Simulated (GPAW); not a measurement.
# MoS2 (P6_3/mmc) in GPAW: further runs

Aim: see how the results for MoS2 move with the level of theory and the settings. Levels: PBEsol+D3, BP86+D3(BJ). Tasks: relaxation of cell and atoms.

Everything below comes from runs of GPAW 26.7.0. Logs are shortened: lines on timing, memory, paths and dates and some standing lists are left out, and cuts for length are marked. The log counts tension as positive stress, the text compression.

### Step 1. Starting point

It takes space group P6_3/mmc (No. 194, hexagonal). Conventional cell: a = 3.169 Å, b = 3.169 Å, c = 12.324 Å, α = 90.00°, β = 90.00°, γ = 120.00°. Mo (site symmetry -6m2) is surrounded by 6 S at 2.41 Å. Around S (site symmetry 3m) lie 3 Mo at 2.41 Å.

### Step 2. Relaxation of cell and atoms, PBEsol+D3, target pressure -1 GPa, at which the enthalpy is minimised

run.py reads:

```python
from ase.calculators.mixing import SumCalculator
from ase.filters import FrechetCellFilter
from ase.io import write
from ase.optimize import BFGS
from ase.spacegroup import crystal
from ase.units import GPa
from dftd3.ase import DFTD3
from gpaw import GPAW, PW, setup_paths

setup_paths.insert(0, '.')

# Mo 2c
# S 4f
atoms = crystal(['Mo', 'S'],
                basis=[[0.6666666667, 0.3333333333, 0.75],
                       [0.6666666667, 0.3333333333, 0.377]],
                spacegroup=194, setting=1,  # P6_3/mmc
                cellpar=[3.169, 3.169, 12.324, 90.0, 90.0, 120.0],
                primitive_cell=True)

calc = GPAW(mode=PW(600),
            xc='PBEsol',
            kpts={'size': (6, 6, 2), 'gamma': True},
            occupations={'name': 'fermi-dirac', 'width': 0.05},
            nbands=46,
            convergence={'density': 1e-05, 'energy': 1e-05},
            maxiter=150,
            txt='gpaw.txt')
atoms.calc = SumCalculator([calc, DFTD3(method='pbesol', damping='d3zero')])
opt = BFGS(FrechetCellFilter(atoms, scalar_pressure=-1 * GPa), trajectory='relax.traj', logfile='-')
done = opt.run(fmax=0.02, steps=60)
calc.write('gs.gpw')
write('result.traj', atoms)
print('Converged:', done)
print('Cell:', atoms.cell.cellpar().round(4))
print('Volume:', round(atoms.get_volume(), 4))
print(atoms.get_scaled_positions().round(5))
```

Potentials or basis: PAW data sets generated in the run's folder for this functional, pw.

Started as:

```sh
$ gpaw-setup -f PBEsol Mo S
$ OMP_NUM_THREADS=1 python run.py
```

gpaw.txt:

```text
__  _  _
 | _ |_)|_||  |
 |__||  | ||/\| - 26.7.0

Input parameters:
  mode=PW(ecut=600.0),
  convergence={'density': 1e-05, 'energy': 1e-05},
  kpts=MonkhorstPack(size=(6, 6, 2), gamma=True),
  maxiter=150,
  nbands=46,
  occupations=Occupations(name='fermi-dirac', width=0.05),
  xc=XC(name='PBEsol')

Diagonalizing LCAO Hamiltonian
Converting LCAO to pw mode

        S

           Mo
        S

           S
        Mo

           S

Atoms  # Å, Bohr magnetons
|   | symbol |         x |        y |         z |    initial magnetic moments |
|---|--------|-----------|----------|-----------|-----------------------------|
| 0 |     Mo |  1.584500 | 0.914812 |  9.243000 | ( 0.0000,  0.0000,  0.0000) |
| 1 |     Mo | -0.000000 | 1.829623 |  3.081000 | ( 0.0000,  0.0000,  0.0000) |
| 2 |      S |  1.584500 | 0.914812 |  4.646148 | ( 0.0000,  0.0000,  0.0000) |
| 3 |      S | -0.000000 | 1.829623 | 10.808148 | ( 0.0000,  0.0000,  0.0000) |
| 4 |      S | -0.000000 | 1.829623 |  7.677852 | ( 0.0000,  0.0000,  0.0000) |
| 5 |      S |  1.584500 | 0.914812 |  1.515852 | ( 0.0000,  0.0000,  0.0000) |

Unit cell  # Å
| periodic |         x |        y |         z |   lengths |     angles |
|----------|-----------|----------|-----------|-----------|------------|
|      yes |  3.169000 | 0.000000 |  0.000000 |  3.169000 |  90.000000 |
|      yes | -1.584500 | 2.744435 |  0.000000 |  3.169000 |  90.000000 |
|      yes |  0.000000 | 0.000000 | 12.324000 | 12.324000 | 120.000000 |

Number of symmetries: 12
Symmetry operations  # r_c * U_cc + t_c -> r_c
|    | kind |            matrix            |
|----|------|------------------------------|
|  0 |  σ   |  1, 1, 0,  0,-1, 0,  0, 0, 1 |
|  1 |  S6  |  1, 1, 0, -1, 0, 0,  0, 0,-1 |
|  2 |  E   |  1, 0, 0,  0, 1, 0,  0, 0, 1 |
|  3 |  C2  |  1, 0, 0, -1,-1, 0,  0, 0,-1 |
|  4 |  C2  |  0, 1, 0,  1, 0, 0,  0, 0,-1 |
|  5 |  C3  |  0, 1, 0, -1,-1, 0,  0, 0, 1 |
|  6 |  S6  |  0,-1, 0,  1, 1, 0,  0, 0,-1 |
|  7 |  σ   |  0,-1, 0, -1, 0, 0,  0, 0, 1 |
|  8 |  σ   | -1, 0, 0,  1, 1, 0,  0, 0, 1 |
|  9 |  i   | -1, 0, 0,  0,-1, 0,  0, 0,-1 |
| 10 |  C3  | -1,-1, 0,  1, 0, 0,  0, 0, 1 |
| 11 |  C2  | -1,-1, 0,  0, 1, 0,  0, 0,-1 |

BZ-sampling:
  Number of BZ points: 72
  Number of IBZ points: 14

  Monkhorst-Pack size: [6, 6, 2]
  Monkhorst-Pack shift: [0.08333333333333333, 0.08333333333333333, 0.25]

K-points  # in reciprocal-cell coordinates
|     |                                coordinates |     weight |
|-----|--------------------------------------------|------------|
|   0 | (  0.00000000,   0.00000000,   0.00000000) | 0.01388889 |
|   1 | (  0.00000000,   0.00000000,   0.50000000) | 0.01388889 |
|   2 | (  0.16666667,   0.00000000,   0.00000000) | 0.08333333 |
|   3 | (  0.16666667,   0.00000000,   0.50000000) | 0.08333333 |
|   4 | (  0.33333333,  -0.16666667,   0.00000000) | 0.08333333 |
|   5 | (  0.33333333,  -0.16666667,   0.50000000) | 0.08333333 |
|   6 | (  0.33333333,   0.00000000,   0.00000000) | 0.08333333 |
|   7 | (  0.33333333,   0.00000000,   0.50000000) | 0.08333333 |
|   8 | (  0.33333333,   0.33333333,   0.00000000) | 0.02777778 |
|   9 | (  0.33333333,   0.33333333,   0.50000000) | 0.02777778 |
| ... |                                            |            |
[... 145 lines left out ...]
| band index |      eig [eV] | occ [0-2] |
|------------|---------------|-----------|
|          0 |       -53.391 |     2.000 |
|        ... |               |           |
|         18 |         4.841 |     2.000 |
|         19 |         5.930 |     2.000 |
|         20 |         5.930 |     2.000 |
|         21 |         5.977 |     2.000 |
|         22 |         5.977 |     2.000 |
|         23 |         6.908 |     2.000 |
[... 8 lines left out ...]
|         32 |        10.533 |     0.000 |
|         33 |        10.533 |     0.000 |
|        ... |               |           |
|         45 |        20.435 |     0.000 |

Gap: 0.841 eV
Transition (v -> c):
  (s=0, k=0, n=25, [0.00, 0.00, 0.00]) -> (s=0, k=4, n=26, [0.33, -0.17, 0.00])
Direct/indirect transitions are different
Direct gap: 1.634 eV
Transition at: (s=0, k=8, n=25, [0.33, 0.33, 0.00])

Stress tensor  # eV/Ang^3
|         x |         y |        z |
|-----------|-----------|----------|
|  0.021161 | -0.000000 | 0.000000 |
| -0.000000 |  0.021161 | 0.000000 |
|  0.000000 |  0.000000 | 0.015267 |

Forces  # eV/Ang
|        x |        y |        z |
|----------|----------|----------|
| -0.00000 | -0.00000 | -0.00009 |  # Mo   0
|  0.00000 |  0.00000 |  0.00009 |  # Mo   1
| -0.00000 | -0.00000 | -0.30837 |  # S    2
|  0.00000 |  0.00000 | -0.30819 |  # S    3
|  0.00000 |  0.00000 |  0.30837 |  # S    4
| -0.00000 | -0.00000 |  0.30819 |  # S    5

Interpolating wave functions to new cell

        S

           Mo
        S

           S
        Mo

           S

Atoms  # Å, Bohr magnetons
|   | symbol |         x |        y |         z |    initial magnetic moments |
|---|--------|-----------|----------|-----------|-----------------------------|
| 0 |     Mo |  1.582719 | 0.913783 |  9.234214 | ( 0.0000,  0.0000,  0.0000) |
| 1 |     Mo | -0.000000 | 1.827567 |  3.078073 | ( 0.0000,  0.0000,  0.0000) |
| 2 |      S |  1.582719 | 0.913783 |  4.637248 | ( 0.0000,  0.0000,  0.0000) |
| 3 |      S | -0.000000 | 1.827567 | 10.793394 | ( 0.0000,  0.0000,  0.0000) |
| 4 |      S | -0.000000 | 1.827567 |  7.675039 | ( 0.0000,  0.0000,  0.0000) |
| 5 |      S |  1.582719 | 0.913783 |  1.518893 | ( 0.0000,  0.0000,  0.0000) |
[... 447 lines left out ...]
| band index |      eig [eV] | occ [0-2] |
|------------|---------------|-----------|
|          0 |       -53.216 |     2.000 |
|        ... |               |           |
|         18 |         4.882 |     2.000 |
|         19 |         6.014 |     2.000 |
|         20 |         6.014 |     2.000 |
|         21 |         6.058 |     2.000 |
|         22 |         6.058 |     2.000 |
|         23 |         7.078 |     2.000 |
[... 8 lines left out ...]
|         32 |        10.780 |     0.000 |
|         33 |        10.780 |     0.000 |
|        ... |               |           |
|         45 |        19.952 |     0.000 |

Gap: 0.846 eV
Transition (v -> c):
  (s=0, k=0, n=25, [0.00, 0.00, 0.00]) -> (s=0, k=4, n=26, [0.33, -0.17, 0.00])
Direct/indirect transitions are different
Direct gap: 1.646 eV
Transition at: (s=0, k=8, n=25, [0.33, 0.33, 0.00])

Stress tensor  # eV/Ang^3
|         x |        y |         z |
|-----------|----------|-----------|
|  0.004772 | 0.000000 | -0.000000 |
|  0.000000 | 0.004772 |  0.000000 |
| -0.000000 | 0.000000 | -0.010952 |

Forces  # eV/Ang
|        x |        y |        z |
|----------|----------|----------|
|  0.00000 |  0.00000 | -0.00024 |  # Mo   0
| -0.00000 |  0.00000 |  0.00024 |  # Mo   1
| -0.00000 | -0.00000 |  0.14090 |  # S    2
|  0.00000 |  0.00000 |  0.14120 |  # S    3
|  0.00000 |  0.00000 | -0.14090 |  # S    4
| -0.00000 | -0.00000 | -0.14120 |  # S    5

Interpolating wave functions to new cell

        S

           Mo
        S

           S
        Mo

           S

Atoms  # Å, Bohr magnetons
|   | symbol |         x |        y |         z |    initial magnetic moments |
|---|--------|-----------|----------|-----------|-----------------------------|
| 0 |     Mo |  1.576125 | 0.909976 |  9.212134 | ( 0.0000,  0.0000,  0.0000) |
| 1 |     Mo | -0.000000 | 1.819952 |  3.070708 | ( 0.0000,  0.0000,  0.0000) |
| 2 |      S |  1.576125 | 0.909976 |  4.617514 | ( 0.0000,  0.0000,  0.0000) |
| 3 |      S | -0.000000 | 1.819952 | 10.758938 | ( 0.0000,  0.0000,  0.0000) |
| 4 |      S | -0.000000 | 1.819952 |  7.665328 | ( 0.0000,  0.0000,  0.0000) |
| 5 |      S |  1.576125 | 0.909976 |  1.523904 | ( 0.0000,  0.0000,  0.0000) |
[... 188 lines left out ...]
| band index |      eig [eV] | occ [0-2] |
|------------|---------------|-----------|
|          0 |       -53.190 |     2.000 |
|        ... |               |           |
|         18 |         4.909 |     2.000 |
|         19 |         6.043 |     2.000 |
|         20 |         6.043 |     2.000 |
|         21 |         6.087 |     2.000 |
|         22 |         6.087 |     2.000 |
|         23 |         7.092 |     2.000 |
[... 8 lines left out ...]
|         32 |        10.810 |     0.000 |
|         33 |        10.810 |     0.000 |
|        ... |               |           |
|         45 |        19.981 |     0.000 |

Gap: 0.847 eV
Transition (v -> c):
  (s=0, k=0, n=25, [0.00, 0.00, 0.00]) -> (s=0, k=4, n=26, [0.33, -0.17, 0.00])
Direct/indirect transitions are different
Direct gap: 1.655 eV
Transition at: (s=0, k=8, n=25, [0.33, 0.33, 0.00])

Stress tensor  # eV/Ang^3
|        x |        y |         z |
|----------|----------|-----------|
| 0.003177 | 0.000000 |  0.000000 |
| 0.000000 | 0.003177 |  0.000000 |
| 0.000000 | 0.000000 | -0.011441 |

Forces  # eV/Ang
|        x |        y |        z |
|----------|----------|----------|
|  0.00000 |  0.00000 | -0.00001 |  # Mo   0
| -0.00000 |  0.00000 |  0.00001 |  # Mo   1
|  0.00000 |  0.00000 |  0.14740 |  # S    2
| -0.00000 |  0.00000 |  0.14741 |  # S    3
|  0.00000 |  0.00000 | -0.14740 |  # S    4
|  0.00000 | -0.00000 | -0.14741 |  # S    5

Interpolating wave functions to new cell

        S

           Mo
        S

           S
        Mo

           S

Atoms  # Å, Bohr magnetons
|   | symbol |         x |        y |         z |    initial magnetic moments |
|---|--------|-----------|----------|-----------|-----------------------------|
| 0 |     Mo |  1.565672 | 0.903941 |  9.208538 | ( 0.0000,  0.0000,  0.0000) |
| 1 |     Mo | -0.000000 | 1.807882 |  3.069521 | ( 0.0000,  0.0000,  0.0000) |
| 2 |      S |  1.565672 | 0.903941 |  4.627319 | ( 0.0000,  0.0000,  0.0000) |
| 3 |      S | -0.000000 | 1.807882 | 10.766366 | ( 0.0000,  0.0000,  0.0000) |
| 4 |      S | -0.000000 | 1.807882 |  7.650740 | ( 0.0000,  0.0000,  0.0000) |
| 5 |      S |  1.565672 | 0.903941 |  1.511693 | ( 0.0000,  0.0000,  0.0000) |
[... 2269 lines left out ...]
Gap: 0.765 eV
Transition (v -> c):
  (s=0, k=0, n=25, [0.00, 0.00, 0.00]) -> (s=0, k=4, n=26, [0.33, -0.17, 0.00])
Direct/indirect transitions are different
Direct gap: 1.724 eV
Transition at: (s=0, k=8, n=25, [0.33, 0.33, 0.00])

Stress tensor  # eV/Ang^3
|         x |         y |         z |
|-----------|-----------|-----------|
| -0.006080 | -0.000000 |  0.000000 |
| -0.000000 | -0.006080 | -0.000000 |
|  0.000000 | -0.000000 | -0.007940 |

Forces  # eV/Ang
|        x |        y |        z |
|----------|----------|----------|
| -0.00000 | -0.00000 | -0.00027 |  # Mo   0
|  0.00000 |  0.00000 |  0.00027 |  # Mo   1
|  0.00000 | -0.00000 |  0.00120 |  # S    2
| -0.00000 |  0.00000 |  0.00142 |  # S    3
| -0.00000 |  0.00000 | -0.00120 |  # S    4
|  0.00000 | -0.00000 | -0.00142 |  # S    5

# Writing to gs.gpw (mode='')
```

It took 9.9 min on 1 thread of Arm Neoverse V1, shared host; peak memory 0.35 GiB.

Results:

- Free energy: -48.7484 eV
- Relaxed volume: 17.15 Å³/atom
- Relaxed cell: a = 3.132 Å, b = 3.132 Å, c = 12.113 Å, α = 90.00°, β = 90.00°, γ = 120.00°
- Space group after relaxing (to 0.05 Å): P6_3/mmc (No. 194)
- Energy change on relaxing (the enthalpy is what falls): -10.8 meV/atom
- Ionic steps: 13
- Pressure after relaxing: -1.0 GPa
- Largest force after relaxing: 0.008 eV/Å
- Band gap on the k mesh: 0.76 eV, indirect (least direct gap 1.72 eV)
- Dispersion energy per atom: -0.220 eV

Forces in eV/Å, atoms in the order of the input:
```
Mo   0.000  0.000  0.000
Mo   0.000  0.000  0.000
S    0.000  0.000 -0.008
S    0.000  0.000 -0.008
S    0.000  0.000  0.008
S    0.000  0.000  0.008
```

Step by step:
```csv
step,energy change (eV),largest force (eV/Å),pressure (GPa),volume (Å³)
1,0.0000,0.3142,-5.02,107.18
2,-0.0141,0.1810,-4.15,106.84
3,-0.0332,0.1353,-1.92,105.89
4,-0.0364,0.1414,-1.73,105.70
5,-0.0546,0.0613,-0.88,104.26
6,-0.0551,0.0205,-1.04,104.22
7,-0.0552,0.0056,-1.13,104.22
8,-0.0554,0.0103,-1.21,104.20
9,-0.0563,0.0354,-1.35,104.09
10,-0.0585,0.0605,-1.46,103.82
11,-0.0619,0.0668,-1.43,103.34
12,-0.0643,0.0394,-1.23,103.00
13,-0.0649,0.0080,-1.04,102.93
```

Final structure:
```cif
data_structure
_symmetry_space_group_name_H-M 'P 1'
_symmetry_Int_Tables_number 1
_cell_length_a 3.1323
_cell_length_b 3.1323
_cell_length_c 12.1133
_cell_angle_alpha 90.000
_cell_angle_beta 90.000
_cell_angle_gamma 120.000
_cell_volume 102.93
loop_
_atom_site_label
_atom_site_type_symbol
_atom_site_fract_x
_atom_site_fract_y
_atom_site_fract_z
_atom_site_occupancy
Mo1 Mo 0.66667 0.33333 0.75000 1
Mo2 Mo 0.33333 0.66667 0.25000 1
S1 S 0.66667 0.33333 0.37875 1
S2 S 0.33333 0.66667 0.87876 1
S3 S 0.33333 0.66667 0.62125 1
S4 S 0.66667 0.33333 0.12124 1
```

Caveat: the k mesh is coarse; the real-space grid changes only in steps as the cell moves.

### Step 3. Relaxation of cell and atoms, BP86+D3(BJ)

run.py reads:

```python
from ase.calculators.mixing import SumCalculator
from ase.filters import FrechetCellFilter
from ase.io import read, write
from ase.optimize import BFGS
from dftd3.ase import DFTD3
from gpaw import GPAW, PW, setup_paths

setup_paths.insert(0, '.')

atoms = read('POSCAR')

calc = GPAW(mode=PW(600),
            xc='GGA_X_B88+GGA_C_P86',
            kpts={'size': (6, 6, 2), 'gamma': True},
            occupations={'name': 'fermi-dirac', 'width': 0.05},
            nbands=46,
            convergence={'density': 1e-05, 'energy': 1e-05},
            maxiter=150,
            txt='gpaw.txt')
atoms.calc = SumCalculator([calc, DFTD3(method='bp', damping='d3bj')])
opt = BFGS(FrechetCellFilter(atoms), trajectory='relax.traj', logfile='-')
done = opt.run(fmax=0.05, steps=100)
calc.write('gs.gpw')
write('result.traj', atoms)
print('Converged:', done)
print('Cell:', atoms.cell.cellpar().round(4))
print('Volume:', round(atoms.get_volume(), 4))
print(atoms.get_scaled_positions().round(5))
```

POSCAR reads:

```
MoS2
1.0
    3.1690000000      0.0000000000      0.0000000000
   -1.5845000000      2.7444345046      0.0000000000
    0.0000000000      0.0000000000     12.3240000000
Mo S
2 4
Direct
    0.6666666667      0.3333333333      0.7500000000
    0.3333333333      0.6666666667      0.2500000000
    0.6666666667      0.3333333333      0.3770000000
    0.3333333333      0.6666666667      0.8770000000
    0.6666666667      0.3333333333      0.1230000000
    0.3333333333      0.6666666667      0.6230000000
```

Potentials or basis: PAW data sets generated in the run's folder for this functional, pw.

Started as:

```sh
$ gpaw-setup -f GGA_X_B88+GGA_C_P86 Mo S
$ OMP_NUM_THREADS=1 python run.py
```

Run time: 9.2 min. Hardware: 1 thread of Arm Neoverse V1, shared host; peak memory 0.37 GiB.

The run converged. Its results:

| Quantity | Value |
| --- | --- |
| Free energy | -48.6933 eV |
| Relaxed volume | 16.15 Å³/atom |
| Relaxed cell | a = 3.119 Å, b = 3.119 Å, c = 11.503 Å, α = 90.00°, β = 90.00°, γ = 120.00° |
| Space group after relaxing (to 0.05 Å) | P6_3/mmc (No. 194) |
| Energy gained by relaxing | 34.2 meV/atom |
| Ionic steps | 11 |
| Pressure after relaxing | -0.4 GPa |
| Largest force after relaxing | 0.052 eV/Å |
| Band gap on the k mesh | 0.46 eV, indirect (least direct gap 1.73 eV) |
| Dispersion energy per atom | -1.002 eV |

Forces in eV/Å, atoms in the order of the input:
```
Mo   0.000  0.000 -0.001
Mo   0.000  0.000  0.001
S    0.000  0.000 -0.052
S    0.000  0.000 -0.051
S    0.000  0.000  0.051
S    0.000  0.000  0.052
```

Step by step:
```
step  energy change (eV)  largest force (eV/Å)  pressure (GPa)  volume (Å³)
   1              0.0000                0.0191           -5.42       107.18
   2             -0.0144                0.0562           -4.81       106.72
   3             -0.0782                0.5508            0.03       102.89
   4             -0.0948                0.5306            0.60       101.92
   5             -0.1402                0.1641            1.22        98.63
   6             -0.1468                0.0253            0.49        98.55
   7             -0.1560                0.1343           -0.54        98.53
   8             -0.1689                0.2639           -1.38        98.29
   9             -0.1881                0.3374           -1.84        97.62
  10             -0.2003                0.2312           -1.32        97.11
  11             -0.2052                0.0518           -0.39        96.92
```

Final structure:
```cif
data_structure
_symmetry_space_group_name_H-M 'P 1'
_symmetry_Int_Tables_number 1
_cell_length_a 3.1192
_cell_length_b 3.1192
_cell_length_c 11.5029
_cell_angle_alpha 90.000
_cell_angle_beta 90.000
_cell_angle_gamma 120.000
_cell_volume 96.92
loop_
_atom_site_label
_atom_site_type_symbol
_atom_site_fract_x
_atom_site_fract_y
_atom_site_fract_z
_atom_site_occupancy
Mo1 Mo 0.66667 0.33333 0.75000 1
Mo2 Mo 0.33333 0.66667 0.25000 1
S1 S 0.66667 0.33333 0.38629 1
S2 S 0.33333 0.66667 0.88629 1
S3 S 0.66667 0.33333 0.11371 1
S4 S 0.33333 0.66667 0.61371 1
```

Levels at points of the mesh, in eV from the valence-band top:
| k point | band 24 | band 25 | band 26 | band 27 | band 28 | band 29 |
| --- | --- | --- | --- | --- | --- | --- |
| (0.00, 0.00, 0.00) | -1.60 | -0.81 | 0.00 | 1.90 | 1.90 | 1.93 |
| (0.00, 0.00, 0.50) | -2.36 | -0.22 | -0.22 | 1.88 | 1.88 | 1.88 |
| (0.50, 0.50, 0.00) | -1.78 | -1.61 | -1.52 | 1.44 | 1.54 | 1.76 |
| (0.50, 0.50, 0.50) | -1.85 | -1.62 | -1.62 | 1.48 | 1.48 | 2.02 |

Caveat: the k mesh is coarse; the real-space grid changes only in steps as the cell moves. A k mesh can miss the band edges.
